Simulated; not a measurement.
# CdCl2: from the start to rest

Wanted: the geometry at rest of CdCl2 (a database entry, slightly rescaled), relaxing cell and atoms at 5 GPa, and its electronic structure there.

Program: an electronic-structure code. Level of theory: DFT, r2SCAN, no spin polarisation, plane waves, PAW. These are calculated values, not measurements.

## Step 1: The cell

The structure is trigonal, space group R-3m (No. 166). The conventional cell has a = 3.867 Å, b = 3.867 Å, c = 17.518 Å, α = 90.00°, β = 90.00°, γ = 120.00°. Cd (site symmetry -3m) is surrounded by 6 Cl at 2.67 Å. Cl (site symmetry 3m) is surrounded by 3 Cd at 2.67 Å.

As a file:

```
Cd Cl
1.0
     1.19589   -3.67728    0.00000
     0.00000    2.03310   -3.28924
     6.25166    0.00000    0.00000
Cd Cl
1 2
Direct
  0.00000 0.00000 0.00000
  0.50000 0.75000 0.75000
  0.50000 0.25000 0.25000
```

The first density is read from a saved solution for the starting cell.

## Step 2: Relaxing

input.yaml reads:

```yaml
crystal:
  lattice:
    - [1.195884, -3.677282, 0.0]
    - [0.0, 2.033095, -3.289237]
    - [6.251662, 0.0, 0.0]
  atoms:
    - { symbol: Cd, position: [0.0, 0.0, 0.0] }
    - { symbol: Cl, position: [0.5, 0.75, 0.75] }
    - { symbol: Cl, position: [0.5, 0.25, 0.25] }
  symmetry: { tolerance: 0.0003 }
kpoints:
  mp_grid: { grid: [8, 8, 8], shift: [0, 0, 0] }
magnetization:
  spin_polarized: false
scf:
  occupations: { method: fermi_dirac }
  lower_state_search: "off"
hamiltonian:
  pseudopotentials: { kind: paw }
  xc: r2scan
basis:
  ecutwfc: 500
  fft_grid_basis: typed
relax:
  max_steps: 60
  cell: { p_target: 5.0 }
output:
  forces: true
  stress: true
  eigenvalues: true
  bader: true
  populations: true
  elf: true
  write_potential: true
  volumetric_format: npy
  dos:
    e_range: [-12, 8]
    de: 0.05
    projected: { site_lists: { Cd: [Cd], Cl: [Cl] } }
checkpoint:
  read: saved_state
```

On the command line:

```console
$ dft run input.yaml --threads 2 --pin off --max-ram 3584MiB --backend cpu --events-out ev --progress --plain --runs-dir out
```

The program printed (excerpt; [...] marks lines left out):

```text
Warning: crystal.lattice misses the space group found at crystal.symmetry.tolerance 3.0e-4 in a digit that the deck types, which is why this is a warning: making the lattice exact moves one of its numbers by a whole unit of that number's last typed decimal, or more. The operation that it [...]
Warning: RAYON_NUM_THREADS=2 ignored (pool sized by the plan → 2); use --threads N
[...]
Pseudopotentials: kind: paw
Pseudopotential: Cd, paw, valence charge 20, recommended cutoff 500 eV (meta_gga), Cd.paw
Pseudopotential: Cl, paw, valence charge 7, recommended cutoff 500 eV (meta_gga), Cl.paw
Functional definition: r2SCAN
[...]
Crystal: 3 atoms, lattice volume = 75.617 Å³
Basis set: ecut = 500 eV, 1905 PW (Γ), exchange–correlation on 120×120×192 points (64 copies of the dense FFT grid, shifted against one another)
Bands: 21, of which v1, the nominal top of the filled ones, is band 17 counted from 1 (16 counted from 0)
Symmetry: 12 space group operations
Space group: R-3m (ITA 166), of the structure as read, at distance tolerance 1.3e-3 Å
k-points: 65 of 512
[...]
SCF iter   1: F=-10439.333129 eV  HF=-10439.333337 eV  |F-HF|=2.08e-4  |Δ(HF+E_count)|=         —  Δρ=4.18e-4  dr2=2.72e-4  dr2_τ=2.38e-4  ethr=3.83e-7  ⟨swp⟩=3.0  Hψ=10342  notcnv=0
[...]
relax step   1: F+E_penalty+E_count = -10439.33328183 eV  Δ(F+E_penalty+E_count) = +0.000e0 eV  max|allowed force component| = 2.546e-1 eV/Å  Δτ_max = 0.0000 Å  P = -0.777 GPa  Ω = 75.617 Å³  (5 SCF iters, dr2 threshold 1.00e-7 eV, accepted)
[...]
relax step   2: F+E_penalty+E_count = -10439.19653045 eV  Δ(F+E_penalty+E_count) = +1.368e-1 eV  max|allowed force component| = 1.929e-1 eV/Å  Δτ_max = 0.0581 Å  P = +6.141 GPa  Ω = 66.092 Å³  energy of the carried Pulay correction = +2.412e-3 eV  (6 SCF iters, dr2 threshold 3.00e-7 eV, accepted)
[...]
relax step   3: F+E_penalty+E_count = -10439.18712797 eV  Δ(F+E_penalty+E_count) = +9.402e-3 eV  max|allowed force component| = 2.058e-1 eV/Å  Δτ_max = 0.0541 Å  P = +4.815 GPa  Ω = 65.713 Å³  energy of the carried Pulay correction = +2.514e-3 eV  (6 SCF iters, dr2 threshold 3.00e-7 eV, accepted)
[...]
SCF iter   3: F=-10439.220730 eV  HF=-10439.220715 eV  |F-HF|=1.51e-5  |Δ(HF+E_count)|=   2.71e-4  Δρ=4.12e-4  dr2=5.84e-5  dr2_τ=6.51e-6  ethr=3.46e-6  ⟨swp⟩=2.0  Hψ=1986  notcnv=0
```

## Step 3: The output, continued

The log, continued:

```text
SCF iter   4: F=-10439.220731 eV  HF=-10439.220732 eV  |F-HF|=1.71e-6  |Δ(HF+E_count)|=   1.73e-5  Δρ=1.21e-4  dr2=5.28e-6  dr2_τ=3.62e-7  ethr=1.72e-7  ⟨swp⟩=2.0  Hψ=2210  notcnv=0
SCF iter   5: F=-10439.220733 eV  HF=-10439.220733 eV  |F-HF|=2.24e-7  |Δ(HF+E_count)|=   3.90e-7  Δρ=3.49e-5  dr2=3.56e-7  dr2_τ=4.68e-8  ethr=1.55e-8  ⟨swp⟩=2.0  Hψ=2405  notcnv=0
SCF iter   6: F=-10439.220733 eV  HF=-10439.220733 eV  |F-HF|=6.14e-9  |Δ(HF+E_count)|=   3.46e-7  Δρ=7.56e-6  dr2=3.60e-8  dr2_τ=1.93e-9  ethr=8.82e-10  ⟨swp⟩=9.0  Hψ=9716  notcnv=0
SCF 4 converged in 6 iterations: F = -10439.220733 eV  dr2 = 3.60e-8
relax step   4: F+E_penalty+E_count = -10439.22073302 eV  Δ(F+E_penalty+E_count) = -3.361e-2 eV  max|allowed force component| = 2.675e-2 eV/Å  Δτ_max = 0.0326 Å  P = +4.754 GPa  Ω = 66.614 Å³  energy of the carried Pulay correction = +2.271e-3 eV  (6 SCF iters, dr2 threshold 3.00e-7 eV, accepted)
Crystal: 3 atoms, lattice volume = 66.412 Å³
Basis set: ecut = 500 eV, 1699 PW (Γ), exchange–correlation on 120×120×192 points (64 copies of the dense FFT grid, shifted against one another)
iter 1 solved again at ethr=2.55e-7 eV; its pass at ethr=3.10e-3 eV (dr2=8.68e-5 eV) is discarded
SCF iter   1: F=-10439.215160 eV  HF=-10439.213625 eV  |F-HF|=1.54e-3  |Δ(HF+E_count)|=         —  Δρ=4.81e-4  dr2=7.27e-5  dr2_τ=1.89e-3  ethr=2.55e-7  ⟨swp⟩=2.0  Hψ=8544  notcnv=0
preconditioner: auto → none  [insulator: Δε(μ)=4.199 eV  Ē_g=13.810 eV  σ=0.100 eV  W_gap=1.00  n_scr=16 (ndim 8)  ℏωp=23.2 eV  f_vac=0.065  D(μ)=0.00/eV (n_scr^D=0)  ε∞_Penn≈3.8]
SCF iter   2: F=-10439.215253 eV  HF=-10439.215248 eV  |F-HF|=4.46e-6  |Δ(HF+E_count)|=   1.62e-3  Δρ=2.08e-4  dr2=1.63e-5  dr2_τ=2.99e-6  ethr=2.14e-7  ⟨swp⟩=2.0  Hψ=2470  notcnv=0
SCF iter   3: F=-10439.215254 eV  HF=-10439.215254 eV  |F-HF|=5.10e-7  |Δ(HF+E_count)|=   5.66e-6  Δρ=7.21e-5  dr2=1.96e-6  dr2_τ=3.88e-7  ethr=4.80e-8  ⟨swp⟩=2.0  Hψ=2196  notcnv=0
SCF iter   4: F=-10439.215255 eV  HF=-10439.215255 eV  |F-HF|=2.09e-7  |Δ(HF+E_count)|=   1.08e-6  Δρ=2.40e-5  dr2=4.39e-7  dr2_τ=4.10e-8  ethr=5.77e-9  ⟨swp⟩=2.1  Hψ=1906  notcnv=0
SCF iter   5: F=-10439.215255 eV  HF=-10439.215255 eV  |F-HF|=2.81e-9  |Δ(HF+E_count)|=  6.95e-10  Δρ=9.22e-6  dr2=3.41e-8  dr2_τ=3.65e-9  ethr=8.82e-10  ⟨swp⟩=9.8  Hψ=10124  notcnv=0
SCF 5 converged in 5 iterations: F = -10439.215255 eV  dr2 = 3.41e-8
relax step   5: F+E_penalty+E_count = -10439.21525483 eV  Δ(F+E_penalty+E_count) = +5.478e-3 eV  max|allowed force component| = 4.221e-3 eV/Å  Δτ_max = 0.0001 Å  P = +4.963 GPa  Ω = 66.412 Å³  energy of the carried Pulay correction = +2.325e-3 eV  (5 SCF iters, dr2 threshold 3.00e-7 eV, accepted)
Crystal: 3 atoms, lattice volume = 66.376 Å³
iter 1 solved again at ethr=1.81e-8 eV; its pass at ethr=3.10e-3 eV (dr2=6.17e-6 eV) is discarded
SCF iter   1: F=-10439.214159 eV  HF=-10439.214057 eV  |F-HF|=1.02e-4  |Δ(HF+E_count)|=         —  Δρ=1.35e-4  dr2=5.21e-6  dr2_τ=1.30e-4  ethr=1.81e-8  ⟨swp⟩=3.0  Hψ=7980  notcnv=0
preconditioner: auto → none  [insulator: Δε(μ)=4.198 eV  Ē_g=13.809 eV  σ=0.100 eV  W_gap=1.00  n_scr=16 (ndim 8)  ℏωp=23.2 eV  f_vac=0.066  D(μ)=0.00/eV (n_scr^D=0)  ε∞_Penn≈3.8]
SCF iter   2: F=-10439.214166 eV  HF=-10439.214165 eV  |F-HF|=4.87e-7  |Δ(HF+E_count)|=   1.08e-4  Δρ=5.63e-5  dr2=1.09e-6  dr2_τ=2.31e-7  ethr=1.53e-8  ⟨swp⟩=2.0  Hψ=2470  notcnv=0
SCF iter   3: F=-10439.214166 eV  HF=-10439.214166 eV  |F-HF|=6.52e-8  |Δ(HF+E_count)|=   5.23e-7  Δρ=1.93e-5  dr2=1.18e-7  dr2_τ=1.74e-8  ethr=3.21e-9  ⟨swp⟩=2.7  Hψ=2327  notcnv=0
SCF iter   4: F=-10439.214166 eV  HF=-10439.214166 eV  |F-HF|=1.63e-8  |Δ(HF+E_count)|=   9.88e-8  Δρ=5.94e-6  dr2=2.73e-8  dr2_τ=1.59e-9  ethr=6.66e-11  ⟨swp⟩=9.9  Hψ=9723  notcnv=0
SCF iter   5: F=-10439.214166 eV  HF=-10439.214166 eV  |F-HF|=2.60e-10  |Δ(HF+E_count)|=   2.90e-9  Δρ=2.56e-6  dr2=2.04e-9  dr2_τ=2.72e-10  ethr=6.66e-11  ⟨swp⟩=7.0  Hψ=7546  notcnv=0
SCF 6 converged in 5 iterations: F = -10439.214166 eV  dr2 = 2.04e-9
relax step   6: F+E_penalty+E_count = -10439.21416565 eV  Δ(F+E_penalty+E_count) = +1.089e-3 eV  max|allowed force component| = 9.994e-5 eV/Å  Δτ_max = 0.0000 Å  P = +4.998 GPa  Ω = 66.376 Å³  energy of the carried Pulay correction = +2.335e-3 eV  (5 SCF iters, dr2 threshold 2.26e-8 eV, accepted)
Basis set: ecut = 500 eV, 1699 PW (Γ), exchange–correlation on 120×120×180 points (64 copies of the dense FFT grid, shifted against one another)
Initial wavefunctions: pseudopotential atomic-orbital guess (no wavefunctions were taken with the density)
iter 1 solved again at ethr=2.34e-7 eV; its pass at ethr=3.10e-3 eV (dr2=7.95e-5 eV) is discarded
SCF iter   1: F=-10439.212487 eV  HF=-10439.212477 eV  |F-HF|=9.36e-6  |Δ(HF+E_count)|=         —  Δρ=1.80e-4  dr2=2.42e-6  dr2_τ=3.00e-5  ethr=2.34e-7  ⟨swp⟩=3.0  Hψ=10300  notcnv=0
preconditioner: auto → none  [insulator: Δε(μ)=4.199 eV  Ē_g=13.809 eV  σ=0.100 eV  W_gap=1.00  n_scr=16 (ndim 8)  ℏωp=23.2 eV  f_vac=0.065  D(μ)=0.00/eV (n_scr^D=0)  ε∞_Penn≈3.8]
SCF iter   2: F=-10439.212490 eV  HF=-10439.212488 eV  |F-HF|=1.99e-6  |Δ(HF+E_count)|=   1.05e-5  Δρ=8.94e-5  dr2=5.86e-7  dr2_τ=8.15e-7  ethr=7.10e-9  ⟨swp⟩=2.4  Hψ=2476  notcnv=0
SCF iter   3: F=-10439.212490 eV  HF=-10439.212490 eV  |F-HF|=1.42e-8  |Δ(HF+E_count)|=   2.08e-6  Δρ=8.81e-6  dr2=3.64e-8  dr2_τ=6.14e-9  ethr=1.72e-9  ⟨swp⟩=2.0  Hψ=2210  notcnv=0
SCF iter   4: F=-10439.212490 eV  HF=-10439.212490 eV  |F-HF|=2.65e-9  |Δ(HF+E_count)|=   2.01e-9  Δρ=2.56e-6  dr2=9.99e-10  dr2_τ=6.68e-10  ethr=1.07e-10  ⟨swp⟩=2.0  Hψ=2117  notcnv=0
SCF iter   5: F=-10439.212490 eV  HF=-10439.212490 eV  |F-HF|=2.27e-10  |Δ(HF+E_count)|=   2.94e-9  Δρ=5.11e-7  dr2=3.10e-10  dr2_τ=5.18e-11  ethr=2.94e-12  ⟨swp⟩=2.0  Hψ=2470  notcnv=0
SCF iter   6: F=-10439.212490 eV  HF=-10439.212490 eV  |F-HF|=8.00e-11  |Δ(HF+E_count)|=  4.00e-11  Δρ=2.77e-7  dr2=1.02e-10  dr2_τ=5.02e-12  ethr=1.00e-12  ⟨swp⟩=2.0  Hψ=2080  notcnv=0
SCF iter   7: F=-10439.212490 eV  HF=-10439.212490 eV  |F-HF|=7.28e-12  |Δ(HF+E_count)|=  1.46e-11  Δρ=7.00e-8  dr2=4.82e-12  dr2_τ=4.28e-13  ethr=1.00e-12  ⟨swp⟩=4.7  Hψ=6271  notcnv=0
SCF 7 converged in 7 iterations: F = -10439.212490 eV  dr2 = 4.82e-12
relax step   7: F+E_penalty+E_count = -10439.21248985 eV  Δ(F+E_penalty+E_count) = +1.676e-3 eV  max|allowed force component| = 5.450e-4 eV/Å  Δτ_max = 0.0000 Å  P = +4.978 GPa  Ω = 66.376 Å³  stress off target by 2.98e-2 GPa  SCF on the basis re-selected at this cell (its energy is not comparable with the rows above)  (7 SCF iters)
basis re-selected at this cell: Δ(F+E_penalty+E_count) = +1.676e-3 eV, ΔP = -0.021 GPa vs the last step (what re-selecting the basis moved, of the pressure what is left beyond the Pulay correction that the steps carried, after the strain that the cell walked since its last selection, with what the two solves' SCF thresholds leave and, on support functions, any second-order correction that the steps lacked; it is no measure of the basis error at this ecutwfc). The dense FFT grid was sized anew with the basis: this SCF ran on 30×30×45 points, the steps before it on 30×30×48, so part of this shift can come from that change (see relax.cell in the input reference). This SCF's stress stands 2.98e-2 GPa from its target on what of the cell is left free (relax.cell.stress_tol is 5.00e-2 GPa) and its largest allowed force component is 5.45e-4 eV/Å (relax.f_tol is 1.00e-2 eV/Å): within both
SCF converged after 7 iterations
Free energy (F): -10439.212490 eV
Harris-Foulkes:  -10439.212490 eV  (|F-HF|=7.28e-12)
Internal energy: -10439.212490 eV  (E = F + TS)
E sigma→0 (E₀):  -10439.212490 eV
Fermi energy:    7.510269 eV
--- Per-component energies (eV) ---
  E_band       = -552.953506
  E_kinetic    = 829.286813
  E_local      = -4645.201520  (includes V_loc(G=0)·N_el)
  E_nonlocal   = 93.654797
  E_hartree    = 2104.197383
  E_xc         = -376.962546
  E_vxc        = -514.956477  (∫ρ·V_xc dr)
  E_paw        = -5441.154957  (= ΣΔE_a)
  E_vpaw       = -554.906371  (= ΣTr[D̂ρ^β])
  E_aug_tail   = 0.000077  (compensation charges beyond the density's cutoff)
  E_vtau       = 30.774513  (kinetic-family band-sum trace: ∫τ·v_τ [+ j·A + Jᵃ·Aᵃ] dr)
  E_ewald      = -3002.194953
  E_core_change = -0.837584  (= ΣΔE_core)
  E_smearing   = -0.000000  (= −TS)
  E_closure    = 0.000000  (closes the sum)
  Σ components = -10439.212490   (vs F -10439.212490, Δ=0.00e0)
--- Forces (eV/Å), atoms counted from 1 ---
  atom   1  Cd     0.00000000     0.00000000     0.00000000
  atom   2  Cl     0.00054500     0.00017724     0.00010955
  atom   3  Cl    -0.00054500    -0.00017724    -0.00010955
  max |Σ_I F_I| component: 1.85e-17 eV/Å
--- Stress (GPa, compression-positive) ---
        4.971652      -0.003201      -0.001979
       -0.003201       4.980455      -0.000644
       -0.001979      -0.000644       4.981098
  P = ⅓ Tr σ = 4.9777 GPa (49.777 kbar)
--- Band table (eV; the first three rows and the last of 65) ---
  k-point 0: bands = ["-97.8437", "-58.0297", "-58.0297", "-58.0236", "-9.6960", "-8.6707", "-1.8208", "-1.8208", "-1.6762", "-1.3168", "-1.3168", "1.6299", "4.3789", "4.3789", "4.7751", "4.7751", "4.9471", "9.3972", "11.7750", "14.8068", "14.8068"]
  k-point 1: bands = ["-97.8436", "-58.0297", "-58.0297", "-58.0236", "-9.6637", "-8.7155", "-1.8193", "-1.8193", "-1.6563", "-1.3166", "-1.3166", "1.7075", "4.3202", "4.3202", "4.7390", "4.8305", "4.8305", "9.6089", "11.8283", "14.8773", "14.8773"]
  k-point 2: bands = ["-97.8436", "-58.0297", "-58.0297", "-58.0236", "-9.5707", "-8.8381", "-1.8158", "-1.8158", "-1.6098", "-1.3162", "-1.3162", "1.9388", "4.2143", "4.2143", "4.2317", "4.9282", "4.9282", "10.1047", "11.9611", "15.0659", "15.0659"]
  k-point 64: bands = ["-97.8436", "-58.0315", "-58.0310", "-58.0234", "-8.8928", "-8.8397", "-1.5625", "-1.5199", "-1.3110", "-1.2909", "-1.2611", "1.3300", "2.1362", "2.6492", "3.5695", "4.6156", "4.6867", "10.9749", "13.7381", "13.9349", "15.3719"]
--- Relaxed structure (6 steps of the walk, 6 accepted, 1 SCFs on fresh bases) ---
  F+E_penalty+E_count = -10439.21248985 eV   max|allowed force component| = 5.450e-4 eV/Å   (the final SCF, on the basis selected at the relaxed cell)
  cell:  # Å, volume = 66.3759 Å³
    - [1.1587363760857048, -3.563052809124703, 1.1695141856369701e-6]
    - [3.129059511497445e-13, 1.9699410319298587, -3.187059403367964]
    - [5.8722553685410475, -0.06023256033056452, -0.037230116240112195]
  atoms:
    - { symbol: Cd, position: [-2.287525786273072e-19, 4.394949092358547e-19, 2.2874617551538416e-19] }
    - { symbol: Cl, position: [0.5090919501567357, 0.7545459750783678, 0.7363620747648968] }
    - { symbol: Cl, position: [0.4909080498432645, 0.24545402492163224, 0.26363792523510343] }
--- Löwdin populations: 3 sites ---
  site symbol       q [e]
     0     Cd     18.6087
     1     Cl      7.6054
     2     Cl      7.6054
  spilling = 0.005307 (of n_electrons = 34.000000)
--- Bader charges: 3 sites ---
  site symbol  charge [e]  shift [e]
     0     Cd      1.2084     0.0029
     1     Cl     -0.6042     0.0014
     2     Cl     -0.6042     0.0014
  estimated error of the sums over rays = 3.1e-4 e
```

It took 61 s on 2 threads of an Arm CPU, shared host; peak memory 0.62 GiB.

Step by step:

```tsv
step	energy from step 1 (eV/cell)	largest force component (eV/Å)	pressure (GPa)	volume (Å³)
1	0.0000	0.2546	-0.78	75.62
2	0.1368	0.1929	6.14	66.09
3	0.1462	0.2058	4.81	65.71
4	0.1125	0.0267	4.75	66.61
5	0.1180	0.0042	4.96	66.41
6	0.1191	0.0001	5.00	66.38
7	0.1208	0.0005	4.98	66.38
```

Step 1 is the start. Step 7 repeats the geometry before on a plane-wave basis chosen anew for that cell, so the energy can jump there without any move; the table keeps such jumps.

| input's cell | before | after | change |
| --- | --- | --- | --- |
| a (Å) | 3.867 | 3.747 | -3.1 % |
| b (Å) | 3.867 | 3.747 | -3.1 % |
| c (Å) | 6.252 | 5.873 | -6.1 % |
| β (°) | 71.99 | 71.40 | -0.59° |
| volume (Å³/atom) | 25.21 | 22.13 | -12.2 % |

The largest move, 0.07 Å, apart from the change of the cell, is shared by several atoms, Cl3 among them.

With a target pressure of 5 GPa the walk minimises the enthalpy, not the energy.

## Step 4: Total and projected density of states

States per cell by energy window, from dos.tsv and pdos.tsv (tetrahedra; eV from the Fermi level):

```tsv
from	to	total	Cd s	Cd d	Cl p
-10.0	-9.0	4.04	0.01	3.72	0.30
-9.0	-8.0	5.95	0.01	5.72	0.18
-8.0	-7.0	0.00	0.00	0.00	0.00
-7.0	-6.0	0.57	0.13	0.03	0.40
-6.0	-5.0	2.52	0.29	0.10	2.03
-5.0	-4.0	2.70	0.02	0.07	2.54
-4.0	-3.0	3.24	0.01	0.11	3.06
-3.0	-2.0	2.97	0.00	0.19	2.75
-2.0	-1.0	0.00	0.00	0.00	0.00
-1.0	0.0	0.00	0.00	0.00	0.00
0.0	1.0	0.00	0.00	0.00	0.00
1.0	2.0	0.00	0.00	0.00	0.00
2.0	3.0	0.22	0.14	0.00	0.05
3.0	4.0	1.78	1.10	0.00	0.46
4.0	5.0	0.11	0.00	0.00	0.00
5.0	6.0	1.25	0.02	0.00	0.02
```

On the mesh the valence top lies at -2.31 eV and the conduction bottom at 1.89 eV on this scale.

## Step 5: How the electrons are shared

Gathered by element (positive charge: electrons given up): Löwdin charges also hold the electrons that the projection spills.

```tsv
element	atoms	Bader charge (e)	Bader volume (Å³)	Löwdin charge (e)
Cd	1	+1.21	15.0	+1.39
Cl	2	-0.60	25.7	-0.61
```

Löwdin charges rest on a small set of atomic orbitals that misses 0.5 % of the electrons, so they need not add up to the cell's charge and can differ from Bader's even in sign.

## Step 6: Maps of the fields

Maps in the plane spanned by b and c at height 0.509 along a (axes of the input's cell), one cell: b runs left to right (11 points from zero), c bottom to top (18 points), 90° apart. These are the smooth PAW fields, not the true ones near the nuclei.

Valence density. Ten steps from '0' (0.00 e/Å³) to '9' (1.82 e/Å³), finer at the low end (step k begins (100^(k/10) - 1)/99 of the way up):
```
43333345655
54333467887
64334579998
75334689899
75324689089
74223589999
53222468997
42222346665
33343333443
35666432222
57898642223
69999863224
79819964235
79979964335
68999864334
57887653334
45565443333
33444334443
```

ELF. Ten even steps from '0' (0.01) to '9' (0.90):
```
10000025664
51000278998
84001699899
96002898469
96103898259
96002799889
83000599999
20000058997
00342002441
16898500000
79999950002
99989982005
99528983006
99648982005
89989961003
58999730001
14676300000
00111001110
```

Atoms within 0.2 Å of the plane, in fractions of b and c: Cl at (0.75, 0.74), Cl at (0.25, 0.26).

## Step 7: Summary of results

| quantity | value |
| --- | --- |
| moves | 5 |
| largest move | 0.07 Å (Cl) |
| space group (0.01 Å), before / after | R-3m / R-3m |
| cell | a = 3.747 Å, b = 3.747 Å, c = 5.873 Å, α = 90.00°, β = 71.40°, γ = 120.00° |
| volume | 22.13 Å³/atom (-12.2 %) |
| pressure at the end | 4.98 GPa |
| gap (mesh) | 4.20 eV, indirect |
| least direct gap | 4.45 eV |
| Bader charges | Cd +1.21, Cl -0.60 e |

What this shows: The volume shrank by 12.2 %, and the largest move of an atom is 0.07 Å apart from the change of the cell. The run held to 12 symmetry operations, so a lower structure without them is not ruled out. There is a gap of 4.20 eV, with the least direct gap at 4.45 eV; within 0.7 eV of the edges the states project mainly on Cl p (93 %) below and Cd s (65 %), Cl p (20 %) and Cl s (14 %) above. Gaps from semilocal functionals tend to lie below the measured ones. By Bader's partition Cd gives up most (+1.21 e) and Cl takes most (-0.60 e).
